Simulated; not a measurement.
# Polymorphs of Zn

Level of theory: DFT PBE, scalar-relativistic, plane waves, PAW. Settings: cutoff 420 eV, Γ-centred meshes no coarser than 0.19 Å⁻¹ for metals and 0.3 Å⁻¹ for insulators (2π included), Gaussian smearing.

These are static lattice energies at zero pressure. Larger cells and other orderings weren't all tried, so the list isn't exhaustive. The k mesh leaves about 4 meV/atom of noise in metals. No run is spin-polarised.

```
 #                         started from         space group  atoms  V (Å³/atom)  ΔE (meV/atom)  gap on mesh (eV)
 1                        database cell  P6_3/mmc (No. 194)      2         15.3              0              0.00
 2                   samarium (9R) type      R-3m (No. 166)      3         15.4              7              0.00
 3                            dhcp type  P6_3/mmc (No. 194)      4         15.4              9              0.00
 4                        database cell       C2/m (No. 12)      3         15.2             10              0.00
 5  sites of a reported C cell, changed      R-3m (No. 166)      8         15.7             21              0.00
 6                 iodine type, changed    I4/mmm (No. 139)      1         15.5             22              0.00
 7                        a random cell      R-3m (No. 166)      1         15.5             22              0.00
 8          sites of a reported Ga cell       Cmcm (No. 63)      2         16.3             27              0.00
 9                        database cell     Fm-3m (No. 225)      1         15.2             27              0.00
10             beta-tungsten (A15) type     Pm-3n (No. 223)      8         15.3             35              0.00
11                        a random cell    P6_222 (No. 180)      3         15.9             41              0.00
12       black phosphorus type, changed       Fmmm (No. 69)      2         16.7             75              0.00
13                        database cell     Im-3m (No. 229)      1         15.5             86              0.00
14      trigonal selenium type, changed      R-3m (No. 166)      1         15.5             89              0.00
15                           omega type    P6/mmm (No. 191)      3         15.6            102              0.00
16  sites of a reported C cell, changed    I4/mmm (No. 139)      2         16.7            114              0.00
17                simple hexagonal type    P6/mmm (No. 191)      1         17.4            114              0.00
18  sites of a reported K cell, changed       Cmmm (No. 65)      5         17.9            170              0.00
19                        beta-tin type  I4_1/amd (No. 141)      2         17.3            186              0.00
20  sites of a reported C cell, changed    P6/mmm (No. 191)      4         19.9            201              0.00
21            alpha-boron type, changed      R-3m (No. 166)     12         19.7            229              0.00
22                    simple cubic type     Pm-3m (No. 221)      1         18.2            232              0.00
23               graphite type, changed  P6_3/mmc (No. 194)      4         20.1            322              0.00
24            lonsdaleite type, changed    P6/mmm (No. 191)      2         21.5            325              0.00
```

1 further structure lies higher and isn't listed.

The lowest structure: Space group P6_3/mmc (No. 194), hexagonal, a = 2.635 Å, c = 5.095 Å. Around Zn lie 6 Zn at 2.64 Å and 6 Zn at 2.97 Å.

```cif
data_structure
_symmetry_space_group_name_H-M 'P6_3/mmc'
_symmetry_Int_Tables_number 194
_cell_length_a 2.6351
_cell_length_b 2.6351
_cell_length_c 5.0951
_cell_angle_alpha 90.000
_cell_angle_beta 90.000
_cell_angle_gamma 120.000
_cell_volume 30.64
loop_
_atom_site_label
_atom_site_type_symbol
_atom_site_symmetry_multiplicity
_atom_site_Wyckoff_symbol
_atom_site_fract_x
_atom_site_fract_y
_atom_site_fract_z
_atom_site_occupancy
Zn1 Zn 2 c 0.33333 0.66667 0.25000 1
```

The second: Space group R-3m (No. 166), trigonal, a = 2.631 Å, c = 23.098 Å. Around Zn on Wyckoff site a (1 atom of the primitive cell) lie 6 Zn at 2.63 Å and 6 Zn at 2.99 Å; Zn on Wyckoff site c (2 atoms of the primitive cell) has 6 Zn at 2.63 Å and 6 Zn at 2.96–2.99 Å.

Run times: 50 of the runs behind this (PBE cell relaxation) took 0.82 s to 14 min of wall time each (median 69 s), on 1 to 4 threads of various AMD EPYC, Arm Neoverse and Intel Xeon processors (where recorded). Some hosts were shared, so the times are rough. The program was a development build.
